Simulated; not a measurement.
**Which way does SiS2 + ZrSe2 ⇌ SiSe2 + ZrS2 run?**

Plane-wave DFT with scalar-relativistic PAW potentials, cutoff 420 eV, Γ-centred meshes chosen by cell and gap, Gaussian smearing with energies taken to zero width. Every cell was relaxed (cell and atoms) in a run of its own, within the symmetry of its start. Functional: PBE.

Total energies hold large constants for each element; a whole number of eV per atom of each element is taken off below, which cancels in a balanced reaction.

```csv
compound,lowest structure computed,structures tried,V (Å³/atom),gap on mesh (eV),"E (eV per formula unit, common shift removed)"
SiS2,Ibam,5,32.91,3.09,-1.9766
ZrSe2,P-3m1,7,28.60,0.41,-4.0747
SiSe2,Ibam,6,36.79,2.26,-1.3455
ZrS2,P-3m1,6,26.49,1.14,-4.6537
```

Problem. Work out the reaction energy at 0 K.

Solution. ΔE = E(SiSe2) + E(ZrS2) − E(SiS2) − E(ZrSe2) = 0.052 eV, or 5.0 kJ per mole of reaction (8.7 meV/atom). The left side is lower: Si takes S and Zr takes Se. The margin is under 15 meV/atom, within the error of the functional, so another functional could turn the sign. All four are computed as solids; where they are solids at ordinary conditions entropy changes little. A lower structure that wasn't tried would shift the value, and mixed crystals may lie lower than either side.

Each cell of SiS2, SiSe2, ZrS2, ZrSe2 holds layers, chains or molecules, and where no dispersion correction was added their binding is poorly described.

Cost: 4 timed runs behind this (PBE cell relaxation; inputs of 3 to 6 atoms) took 1.4 s to 9.5 min of wall time each, on 1 to 4 threads of Arm Neoverse V1 or Intel Xeon 6975P-C (Granite Rapids). Launch command of the longest: `dft run input.yaml --threads 1 --pin off --max-ram 2560MiB --backend cpu --events-out ev --progress --plain --runs-dir out`. The hosts were shared, so the times are rough. The program was a development build.
